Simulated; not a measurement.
# Eu: equation of state

The task here is to estimate one member of a computed series from the others.

Method: DFT r²SCAN, scalar-relativistic.

3 further runs of the same task are left out: 3 that didn't finish.

### Starting point

Symmetry: Cmcm, No. 63, orthorhombic system. The conventional cell has a = 3.994 Å, b = 6.959 Å, c = 6.341 Å, α = 90.00°, β = 90.00°, γ = 90.00°. Eu (site symmetry m2m) is surrounded by 12 Eu at 3.90 to 4.01 Å.

As a file:

```cif
data_structure
_symmetry_space_group_name_H-M 'Cmcm'
_symmetry_Int_Tables_number 63
_cell_length_a 3.9941
_cell_length_b 6.9594
_cell_length_c 6.3407
_cell_angle_alpha 90.000
_cell_angle_beta 90.000
_cell_angle_gamma 90.000
_cell_volume 176.25
loop_
_atom_site_label
_atom_site_type_symbol
_atom_site_symmetry_multiplicity
_atom_site_Wyckoff_symbol
_atom_site_fract_x
_atom_site_fract_y
_atom_site_fract_z
_atom_site_occupancy
Eu1 Eu 4 c 0.00000 0.16313 0.25000 1
```

The file gives the conventional cell by its symmetry; the runs use the cell typed in the input.

Structure from a Materials Project entry, not relaxed further.

Atoms are numbered in the order of the input: Eu1, Eu2.

Set-up of the first run:

The input, input.yaml:

```yaml
crystal:
  lattice:
    - [1.9566454114, -3.4092792389, 0.0]
    - [1.9566454114, 3.4092792389, 0.0]
    - [0.0, 0.0, 6.2123872748]
  atoms:
    - { symbol: Eu, position: [0.83686714, 0.16313286, 0.75], spin: 7.0 }
    - { symbol: Eu, position: [0.16313286, 0.83686714, 0.25], spin: 7.0 }
magnetization:
  spin_polarized: true
kpoints:
  mp_grid: { grid: [12, 12, 7] }
scf:
  occupations: { method: fermi_dirac, width: 0.05 }
hamiltonian:
  xc: r2scan
  pseudopotentials: { kind: all_electron, lapw: { basis_error: 0.0005 } }
output:
  forces: true
  stress: true
  eigenvalues: true
```

Started as:

```bash
$ dft run input.yaml --threads 1 --pin off --max-ram 3072MiB --backend cpu --events-out ev --progress --plain --runs-dir out
```

Among the steps run: Volume × 0.9405, LAPW; Volume × 0.9405, PAW; Volume × 0.98, LAPW; Volume × 0.98, PAW; Volume × 1.02, LAPW; Volume × 1.02, PAW; Volume × 1.06, LAPW; Volume × 1.06, PAW.

One table of the session follows, with a row left open; its other results are not shown here.

It belongs to the step «Fits». 

```
method  volume (Å³/atom)  F above the lowest (meV/atom)  largest force (eV/Å)  moment Eu1 (μB)
  LAPW            41.441                            3.4                 0.019             7.73
  LAPW            43.182                              ?                     ?                ?
  LAPW            44.063                            0.8                 0.020             7.75
  LAPW            44.944                            3.1                 0.020             7.76
  LAPW            46.707                           11.8                 0.020             7.76
   PAW            41.441                            2.7                 0.019             7.48
   PAW            43.182                            0.0                 0.020             7.50
   PAW            44.063                            1.2                 0.020             7.50
   PAW            44.944                            3.8                 0.020             7.51
   PAW            46.707                           13.2                 0.021             7.51
```

Q: Estimate the row for LAPW, 43.182 from the others.

The run gave: F above the lowest (meV/atom): 0.0; largest force (eV/Å): 0.020; moment Eu1 (μB): 7.75.

Caveats from the session: No U acts on the open f shell, so these are results of the method and may differ from the real material's. Warnings in the runs' records: stability check not made, gradients without spin orbit.

Timing: 10 timed runs behind this (inputs of 2 atoms) took 1.7 to 3.6 min of wall time each (median 2.7 min), on one thread (processor not recorded). The program was a development build.
